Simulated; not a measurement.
The system is SnSb (Stistaite).

```
Sb Sn
1.0
     2.15341    1.24327    3.57375
    -2.15341    1.24327    3.57375
     0.00000   -2.48655    3.57375
Sb Sn
1 1
Cartesian
  0.0000 0.0000 5.3606
  0.0000 0.0000 0.0000
```

| Property | Result |
| --- | --- |
| Program | unnamed code |
| Task | single point |
| Functional | PBE |
| Potentials or basis | built-in PAW |
| Cutoff | 420 eV (not typed: the program's choice for these potentials) |
| k mesh | 8 × 8 × 8 |
| Occupations | fermi-dirac, width 0.05 eV |
| Spin | no spin polarisation |

On this cell: pressure 1.8 GPa; largest force under 0.003 eV/Å; band gap on the k mesh none (metal or under the smearing width).

The same run follows on a disturbed copy (atoms moved at random, drawn with an rms of 0.05 Å):

```
Sb Sn
1.0
     2.15341    1.24327    3.57375
    -2.15341    1.24327    3.57375
     0.00000   -2.48655    3.57375
Sb Sn
1 1
Direct
  0.50380 0.50316 0.50482
  0.00639 0.99279 0.00745
```

Problem. What changes?

Solution. The energy (extrapolated to zero smearing) moves by +0.7 meV/atom; pressure 1.8 GPa; largest force 0.077 eV/Å; band gap on the k mesh none (metal or under the smearing width).

Forces on the atoms (eV/Å):
```
Sb   0.058 -0.034 -0.037
Sn  -0.058  0.034  0.037
```

Stress tensor (GPa, compression positive):
```
 2.04  0.01 -0.01
 0.01  2.05  0.01
-0.01  0.01  1.26
```

Of two timed runs behind this (PBE single point; inputs of 2 atoms), the shorter took 2.5 s of wall time and the longer 21 s, on one thread of Intel Xeon at 2.3 GHz. Launch command: `dft run input.yaml --threads 1 --pin off --max-ram 3584MiB --backend cpu --events-out ev --progress --plain --runs-dir out`. The hosts were shared with other jobs. The program was a development build.
